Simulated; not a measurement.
A relaxation computed with an electronic-structure code, from input to last step.

```yaml
crystal:
  lattice:
    - [4.1950014857, 0.0, 0.0]
    - [-2.0975007429, 3.6329778555, 0.0]
    - [0.0, 0.0, 6.581]
  atoms:
    - { symbol: "Y", position: [0.0, 0.0, 0.0] }
    - { symbol: Al, position: [0.3333333333, 0.6666666667, 0.6444] }
    - { symbol: Al, position: [0.6666666667, 0.3333333333, 0.3556] }
    - { symbol: Si, position: [0.3333333333, 0.6666666667, 0.2599] }
    - { symbol: Si, position: [0.6666666667, 0.3333333333, 0.7401] }
basis:
  ecutwfc: 420
kpoints:
  mp_grid: { grid: [12, 12, 6] }
hamiltonian:
  xc: pbe
scf:
  occupations: { method: gaussian, width: 0.1 }
output:
  forces: true
  stress: true
  eigenvalues: true
  write_density: true
  write_potential: true
  elf: true
  volumetric_format: npy
relax:
  adjacent_minimum: "off"
  f_tol: 0.005
  max_steps: 80
  cell: { stress_tol: 0.05 }
```

```bash
dft run input.yaml --threads 1 --pin off --max-ram 2560MiB --backend cpu --events-out ev --progress --plain --runs-dir out
```

The calculation used DFT PBE, scalar-relativistic, plane waves, PAW.

Of 5 frames 4 are shown, positions in Å and forces in eV/Å; the SCF threshold varies from step to step. Steps run on the plane waves of an earlier cell, with a Pulay correction in the pressure. The basis is chosen afresh for the last frame, the zero of the energies, and at times for earlier ones too; energy and pressure step there, also at an unchanged geometry.

```xyz
5
Lattice="4.1950 0.0000 0.0000 -2.0975 3.6330 0.0000 0.0000 0.0000 6.5810" Properties=species:S:1:pos:R:3:forces:R:3 pbc="T T T" step=1 free_energy_over_end_meV_per_atom=0.13 pressure_GPa=0.36
Y     0.0000    0.0000    0.0000    0.0000    0.0000    0.0000
Al    0.0000    2.4220    4.2408    0.0000    0.0000    0.0055
Al    2.0975    1.2110    2.3402    0.0000    0.0000   -0.0055
Si    0.0000    2.4220    1.7104    0.0000    0.0000   -0.0235
Si    2.0975    1.2110    4.8706    0.0000    0.0000    0.0235
5
Lattice="4.2036 0.0000 0.0000 -2.1018 3.6404 0.0000 0.0000 0.0000 6.5850" Properties=species:S:1:pos:R:3:forces:R:3 pbc="T T T" step=2 free_energy_over_end_meV_per_atom=0.03 pressure_GPa=-0.02
Y     0.0000    0.0000    0.0000    0.0000    0.0000    0.0000
Al    0.0000    2.4269    4.2455    0.0000    0.0000   -0.0026
Al    2.1018    1.2135    2.3395    0.0000    0.0000    0.0026
Si    0.0000    2.4269    1.7117    0.0000    0.0000   -0.0100
Si    2.1018    1.2135    4.8733    0.0000    0.0000    0.0100
5
Lattice="4.2049 0.0000 0.0000 -2.1025 3.6416 0.0000 0.0000 0.0000 6.5772" Properties=species:S:1:pos:R:3:forces:R:3 pbc="T T T" step=3 free_energy_over_end_meV_per_atom=0.02 pressure_GPa=0.00
Y     0.0000    0.0000    0.0000    0.0000    0.0000    0.0000
Al    0.0000    2.4277    4.2413    0.0000    0.0000   -0.0054
Al    2.1025    1.2139    2.3359    0.0000    0.0000    0.0054
Si    0.0000    2.4277    1.7075    0.0000    0.0000    0.0070
Si    2.1025    1.2139    4.8697    0.0000    0.0000   -0.0070
5
Lattice="4.2049 0.0000 0.0000 -2.1024 3.6415 0.0000 0.0000 0.0000 6.5782" Properties=species:S:1:pos:R:3:forces:R:3 pbc="T T T" step=5 free_energy_over_end_meV_per_atom=0.00 pressure_GPa=0.00
Y     0.0000    0.0000    0.0000    0.0000    0.0000    0.0000
Al    0.0000    2.4277    4.2414    0.0000    0.0000   -0.0009
Al    2.1024    1.2138    2.3368    0.0000    0.0000    0.0009
Si    0.0000    2.4277    1.7083    0.0000    0.0000    0.0008
Si    2.1024    1.2138    4.8699    0.0000    0.0000   -0.0008
```

The run took 2.1 min on 1 thread of Intel(R) Xeon(R) Processor @ 2.50GHz (Skylake/Cascade Lake), on a shared host, peak memory 0.51 GiB.